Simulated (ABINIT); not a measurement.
# PbF2 (Fluorocronite) (Fm-3m) in ABINIT: further runs, part 2 of 2

ABINIT 10.8.3 (patched build).

## 3. Relaxation of cell and atoms, PBE

File run.abi:

```
# Pseudopotentials
pp_dirpath "./"
pseudos "Pb.upf, F.upf"

# Structure
acell 3*1.0 Angstrom
rprim
     0.0000000000     2.9636600000     2.9636600000
     2.9636600000     0.0000000000     2.9636600000
     2.9636600000     2.9636600000     0.0000000000
ntypat 2
znucl 82 9
natom 3
typat 1 2 2
chkprim 0
chksymtnons 0
tolsym 1.0e-6
xred
            0.0            0.0            0.0
            3/4            3/4            3/4
            1/4            1/4            1/4

# Plane-wave basis
ecut 42.0
ecutsm 0.5

# k points
kptopt 1
ngkpt 6 6 6
nshiftk 1
shiftk 0.0 0.0 0.0

# Exchange and correlation
ixc 11

# Bands and occupations
nband 18
occopt 3
tsmear 0.00183747

# SCF cycle
nstep 80
tolvrs 1.0e-12

# Output
iomode 3
prteig 0
prtebands 0
prtwf 0
prtden 0

# Relaxation
ionmov 2
optcell 2
ntime 50
tolmxf 2.0e-5
dilatmx 1.08
```

Potentials or basis: PseudoDojo NC SR PBE v0.4.1 standard.

Started as:

```console
$ mpirun --bind-to none -np 4 abinit run.abi > log 2>&1
```

run.abo:

```text
.Version 10.8.3 of ABINIT
 Symmetries : space group Fm -3 m (#225); Bravais cF (face-center cubic)
================================================================================
 Values of the parameters that define the memory need of the present run
     intxc =       0    ionmov =       2      iscf =       7    lmnmax =       6
     lnmax =       6     mgfft =      50  mpssoang =       3    mqgrid =    3001
     natom =       3  nloc_mem =       1    nspden =       1   nspinor =       1
    nsppol =       1      nsym =      48    n1xccc =    2501    ntypat =       2
    occopt =       3   xclevel =       2
       mpw =        5793          nfft =      125000          nkpt =          16
================================================================================
================================================================================

--------------------------------------------------------------------------------
------------- Echo of variables that govern the present computation ------------
--------------------------------------------------------------------------------
 -outvars: echo values of preprocessed input variables --------
            acell      1.8897261259E+00  1.8897261259E+00  1.8897261259E+00 Bohr
              amu      2.07200000E+02  1.89984032E+01
          chkprim           0
      chksymtnons           0
          dilatmx      1.08000000E+00
             ecut      4.20000000E+01 Hartree
           ecutsm      5.00000000E-01 Hartree
           ionmov           2
              ixc          11
         kptrlatt        6    0    0      0    6    0      0    0    6
          kptrlen      4.75218670E+01
[... 560 lines left out ...]
non_local_psp       : -1.96456479453410E+01
internal            : -1.19784038591867E+02
'-kT*entropy'       :  2.19322856558238E-15
total_energy        : -1.19784038591867E+02
total_energy_eV     : -3.25948974022678E+03
band_energy         : -8.82237120201583E+00
...

 Cartesian components of stress tensor (hartree/bohr^3)
  sigma(1 1)= -1.59586528E-07  sigma(3 2)=  0.00000000E+00
  sigma(2 2)= -1.59586528E-07  sigma(3 1)=  0.00000000E+00
  sigma(3 3)= -1.59586528E-07  sigma(2 1)=  0.00000000E+00

-Cartesian components of stress tensor (GPa)         [Pressure=  4.6952E-03 GPa]
- sigma(1 1)= -4.69519777E-03  sigma(3 2)=  0.00000000E+00
- sigma(2 2)= -4.69519777E-03  sigma(3 1)=  0.00000000E+00
- sigma(3 3)= -4.69519777E-03  sigma(2 1)=  0.00000000E+00

== END DATASET(S) ==============================================================
================================================================================

 -outvars: echo values of variables after computation  --------
            acell      8.0184636181E+00  8.0184636181E+00  8.0184636181E+00 Bohr
           etotal     -1.1978403859E+02
            fcart      1.5830029187E-28  9.4980175121E-29 -2.8494052536E-28
                      -4.5907084642E-28  4.7490087561E-29  2.3745043780E-28
                       3.0077055455E-28 -1.4247026268E-28  4.7490087561E-29
            rprim      0.0000000000E+00  7.0710678119E-01  7.0710678119E-01
                       7.0710678119E-01  0.0000000000E+00  7.0710678119E-01
                       7.0710678119E-01  7.0710678119E-01  0.0000000000E+00
           strten     -1.5958652837E-07 -1.5958652836E-07 -1.5958652838E-07
                       0.0000000000E+00  0.0000000000E+00  0.0000000000E+00
           xangst     -8.2535324177E-29  2.9151435858E-29 -7.2151808684E-29
                       4.5005807360E+00  4.5005807360E+00  4.5005807360E+00
                       1.5001935787E+00  1.5001935787E+00  1.5001935787E+00
             xred      6.5883083213E-30 -3.0635807827E-29  3.1275831053E-30
                       7.5000000000E-01  7.5000000000E-01  7.5000000000E-01
                       2.5000000000E-01  2.5000000000E-01  2.5000000000E-01
 Calculation completed.
```

Hardware: 4 MPI ranks of Arm Neoverse V1, shared host.

What came out:

* Free energy: -3259.4897 eV
* Relaxed volume: 18.01 Å³/atom
* Relaxed cell: a = 4.243 Å, b = 4.243 Å, c = 4.243 Å, α = 60.00°, β = 60.00°, γ = 60.00°
* Space group after relaxing (to 0.05 Å): Fm-3m (No. 225)
* Energy gained by relaxing: 5.3 meV/atom
* Ionic steps: 4
* Pressure after relaxing: 0.0 GPa
* Band gap on the k mesh: 4.44 eV, indirect (least direct gap 4.57 eV)

Step by step:
| step | energy change (eV) | largest force (eV/Å) | pressure (GPa) | volume (Å³) |
| --- | --- | --- | --- | --- |
| 1 | 0.0000 | 0.0000 | 2.70 | 52.06 |
| 2 | -0.0064 | 0.0000 | 2.06 | 52.49 |
| 3 | -0.0159 | 0.0000 | 0.10 | 53.94 |
| 4 | -0.0160 | 0.0000 | 0.00 | 54.02 |

Final structure:
```
Pb F
1.0
     0.00000    3.00039    3.00039
     3.00039    0.00000    3.00039
     3.00039    3.00039    0.00000
Pb F
1 2
Direct
  0.00000 0.00000 0.00000
  0.75000 0.75000 0.75000
  0.25000 0.25000 0.25000
```

Caveat: spin-orbit coupling is left out, which as a rule narrows the gap of such compounds by several tenths of an eV. A k mesh can miss the band edges.

## 4. Single point, PBE (cell relaxed)

File run.abi:

```
# Pseudopotentials
pp_dirpath "./"
pseudos "Pb.upf, F.upf"

# Structure
acell 8.0184636198 8.0184636198 8.0184636198
rprim
     0.0000000000     0.7071067812     0.7071067812
     0.7071067812     0.0000000000     0.7071067812
     0.7071067812     0.7071067812     0.0000000000
ntypat 2
znucl 82 9
natom 3
typat 1 2 2
xcart
     0.0000000000     0.0000000000     0.0000000000
     4.5005807400     4.5005807400     4.5005807400
     1.5001935800     1.5001935800     1.5001935800 Angstrom
chkprim 0
chksymtnons 0
tolsym 1.0e-6

# Plane-wave basis
ecut 42.0

# k points
kptopt 1
ngkpt 6 6 6
nshiftk 1
shiftk 0.0 0.0 0.0

# Exchange and correlation
ixc 11

# Bands and occupations
nband 18
occopt 3
tsmear 0.05 eV

# SCF cycle
nstep 100
tolvrs 1.0e-10

# Output
iomode 3
prtwf 0
prteig 0
prtebands 0
enunit 1
prtvol 2
prtden 1
prtvha 1
prtvclmb 1
prtpot 1
prtelf 1
```

Started as:

```console
$ mpirun --bind-to none -np 4 abinit run.abi > log 2>&1
```

Results (log left out):

```
Free energy                                           : -3259.4898 eV
Pressure                                              : 0.0 GPa
Band gap on the k mesh                                : 4.44 eV, indirect (least direct gap 4.57 eV)
Valence electrons inside the program's atomic spheres : Pb 10.04; F 6.99
```

Levels at points of the mesh, in eV from the valence-band top:
| k point | band 11 | band 12 | band 13 | band 14 | band 15 | band 16 | band 17 | band 18 |
| --- | --- | --- | --- | --- | --- | --- | --- | --- |
| (0.00, 0.00, 0.00) | -2.22 | -1.74 | -1.74 | -1.74 | 6.75 | 6.75 | 6.75 | 10.57 |
| (0.50, 0.00, 0.00) | -2.40 | -1.91 | -1.91 | 0.00 | 5.05 | 7.56 | 7.56 | 13.25 |
| (0.50, 0.50, 0.00) | -1.35 | -1.35 | -1.33 | -0.13 | 4.44 | 7.77 | 7.77 | 9.07 |

Caveat: spin-orbit coupling is left out, which as a rule narrows the gap of such compounds by several tenths of an eV.

## 5. Single point, LDA

File run.abi:

```
# Pseudopotentials
pp_dirpath "./"
pseudos "Pb.LDA_PW-JTH_sp.xml, F.LDA_PW-JTH.xml"

# Structure
acell 3*1.0
rprim
     0.0000000000     5.6005057265     5.6005057265
     5.6005057265     0.0000000000     5.6005057265
     5.6005057265     5.6005057265     0.0000000000
ntypat 2
znucl 82 9
natom 3
typat 1 2 2
xred
     0.0000000000     0.0000000000     0.0000000000
     0.7500000000     0.7500000000     0.7500000000
     0.2500000000     0.2500000000     0.2500000000

# Plane-wave basis
ecut 19.0
pawecutdg 38.0

# k points
kptopt 1
ngkpt 6 6 6
nshiftk 1
shiftk 0.0 0.0 0.0

# Exchange and correlation
ixc 7

# Bands and occupations
nband 13
occopt 3
tsmear 0.00183747

# SCF cycle
nstep 100
tolvrs 1.0e-9

# Output
iomode 3
prtwf 0
prtden 0
prteig 0
prtebands 0
enunit 1
```

Potentials or basis: JTH PAW LDA v2.0 sp.

Started as:

```console
$ mpirun --bind-to none -np 4 abinit run.abi > log 2>&1
```

It converged, with:

```yaml
Free_energy: -1431.4925 eV
Band_gap_on_the_k_mesh: 4.23 eV, indirect (least direct gap 4.40 eV)
Valence_electrons_inside_the_program's_atomic_spheres: Pb 2.37; F 5.62
```

Levels at points of the mesh, in eV from the valence-band top:
| k point | band 7 | band 8 | band 9 | band 10 | band 11 | band 12 |
| --- | --- | --- | --- | --- | --- | --- |
| (0.00, 0.00, 0.00) | -1.88 | -1.88 | -1.88 | 6.57 | 6.57 | 6.57 |
| (0.50, 0.00, 0.00) | -2.11 | -2.11 | 0.00 | 4.88 | 7.49 | 7.49 |
| (0.50, 0.50, 0.00) | -1.47 | -1.42 | -0.17 | 4.23 | 7.75 | 7.75 |

Caveat: the cutoff is too short for stress, so the log's stress isn't used; spin-orbit coupling is left out, which as a rule narrows the gap of such compounds by several tenths of an eV; this set keeps more shells in the core, which shifts pressures and gaps. A k mesh can miss the band edges.

## 6. The runs side by side

| task | level | potentials or basis | cell | cutoff (eV) | cell freedom (optcell) | optimiser (ionmov) | cutoff smearing ecutsm (Ha) | force stop (Ha/bohr) | fine-grid cutoff | gap on the mesh (eV) | pressure (GPa) |
| --- | --- | --- | --- | --- | --- | --- | --- | --- | --- | --- | --- |
| single point | LDA | PseudoDojo NC SR LDA v0.4.1 standard | cell relaxed | 1143 | - | - | - | - | - | 4.28 | 0.0 |
| relaxation of cell and atoms | PBE | PseudoDojo NC SR PBE v0.4.1 standard | relaxed | 1143 | 2 | 2 | 0.5 | 2e-05 | - | 4.44 | 0.0 |
| single point | PBE | PseudoDojo NC SR PBE v0.4.1 standard | cell relaxed | 1143 | - | - | - | - | - | 4.44 | 0.0 |
| single point | LDA | JTH PAW LDA v2.0 sp | as given | 517 | - | - | - | - | 1034.03 eV | 4.23 | - |

Alike in all rows: no spin polarisation; k mesh 6 × 6 × 6; smearing fermi-dirac 0.05 eV.

Caveats: spin-orbit coupling is left out, which as a rule narrows the gap of such compounds by several tenths of an eV; this set keeps more shells in the core, which shifts pressures and gaps (some runs).

Total energies depend on the potentials used, so only differences within one code and one set of settings carry meaning.
